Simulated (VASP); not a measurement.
KNbO3 in VASP: convergence with ENCUT

Input of the first run (ENCUT 200 eV); the others differ in this setting and in those tied to it:

INCAR

```
ALGO = Normal
EDIFF = 1E-6
ENCUT = 200
ISIF = 2
ISMEAR = 0
LASPH = T
LCHARG = F
LMIXTAU = T
LREAL = F
LWAVE = F
METAGGA = R2SCAN
NBANDS = 28
NELM = 100
PREC = Accurate
SIGMA = 0.02
```

Contents of KPOINTS:

```
k-points
0
Gamma
  5 5 5
```

The input POSCAR:

```
KNbO3
1.0
    3.9960000000      0.0000000000      0.0000000000
    0.0000000000      3.9960000000      0.0000000000
    0.0000000000      0.0000000000      4.0630000000
Nb K O
1 1 3
Direct
    0.5005070000      0.4999230000      0.4998300000
   -0.0002780000      0.0000300000      0.0200010000
   -0.0032430000      0.4977540000      0.5433230000
    0.4979330000      0.0019450000      0.5365450000
    0.5016250000      0.4992690000      0.0424560000
```

Potentials or basis: VASP PAW PBE potentials, release 64 (Nb_sv, K_sv, O).

The run is started by

```bash
$ cat potpaw_PBE.64/Nb_sv/POTCAR potpaw_PBE.64/K_sv/POTCAR potpaw_PBE.64/O/POTCAR > POTCAR
$ mpirun -np 1 vasp_std > vasp.out
```

The cell isn't the ideal one: atoms moved at random, drawn with an rms of 0.02 Å.

Hardware: 1 thread of Intel(R) Xeon(R) Platinum 8259CL CPU @ 2.50GHz (Skylake/Cascade Lake), on a shared host.

Problem. The values tried are 200 eV, 250 eV, 300 eV, 350 eV, 400 eV, 450 eV, 500 eV, 600 eV, 800 eV, loosest first. From which on does the gap on the mesh stay within 0.01 eV of the tightest run that finished?

Solution. From 400 eV on.

```csv
ENCUT,"energy less the tightest run, at zero smearing (meV/atom)",largest force (eV/Å),gap on the mesh (eV),SCF cycles,CPU time (s),peak memory (GiB)
200 eV,-421.82,2.228,2.190,23,160,0.14
250 eV,-270.79,0.217,2.248,25,180,0.17
300 eV,-100.65,0.251,2.115,19,160,0.18
350 eV,-33.43,0.179,2.133,23,240,0.19
400 eV,-9.13,0.169,2.123,29,500,0.22
450 eV,1.90,0.164,2.118,29,530,0.23
500 eV,4.63,0.164,2.117,22,600,0.24
600 eV,2.62,0.165,2.119,23,420,0.28
800 eV,0.00,0.165,2.121,26,1300,0.4
```

Against the tightest run, the largest force stays within 0.005 eV/Å from 400 eV on. Not settled before the last step: the energy (to 1 meV/atom). The tightest run that finished is the yardstick and may itself not be fully converged.

Caveat, for the tightest run too: the PAW data sets were made with another functional, which shifts forces and pressure a little; an odd mesh through Γ misses points on the zone boundary, where band edges often lie.
